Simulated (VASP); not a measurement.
Runs of VASP 6.6.1 on CaCo2P2. It takes space group I4/mmm (No. 139, tetragonal). The conventional cell has a = 3.846 Å, b = 3.846 Å, c = 9.520 Å, α = 90.00°, β = 90.00°, γ = 90.00°. Ca (site symmetry 4/mmm) has 8 P at 3.00 Å and 8 Co at 3.06 Å as nearest neighbours. Co (site symmetry -4m2) is surrounded by 4 P at 2.22 Å. Around P (site symmetry 4mm) lie 4 Co at 2.22 Å. The cell is a database's computed one.

```csv
potentials or basis,k mesh,cutoff (eV),gap on the mesh (eV),pressure (GPa),moment (μB),largest force (eV/Å)
"VASP PAW PBE potentials, release 64 (Ca_sv, Co_sv, P)",12 × 12 × 12,600,none,-4.0,1.16,(a)
"VASP PAW PBE potentials, release 64 (Ca_sv, Co, P)",12 × 12 × 12,700,none,-2.9,1.16,0.23
"VASP PAW PBE potentials, release 64 (Ca_pv, Co, P)",12 × 12 × 12,500,none,-3.1,1.16,0.23
"VASP PAW PBE potentials, release 64 (Ca_sv, Co, P)",17 × 17 × 17,520,none,-2.9,1.17,(b)
```

Alike in all rows: task electric field gradients; level PBEsol; spin collinear, ferromagnetic start; cell as given; smearing fermi-dirac 0.05 eV.

Question: Fill in the values left out.

Answer: (a) 0.20; (b) 0.22.

Caveats: the PAW data sets were made with another functional, which shifts forces and pressure a little.

A gap of «none» marks a metal or a gap under the smearing width.

The runs don't all hold the same shells in valence.

Time and hardware: 4 timed runs behind this (inputs of 5 atoms) took 14 to 41 min of wall time each, on one MPI rank of Intel Xeon Platinum 8259CL (Skylake/Cascade Lake). Launch command: `mpirun -np 1 vasp_std > vasp.out`. The hosts were shared, so the times are rough.
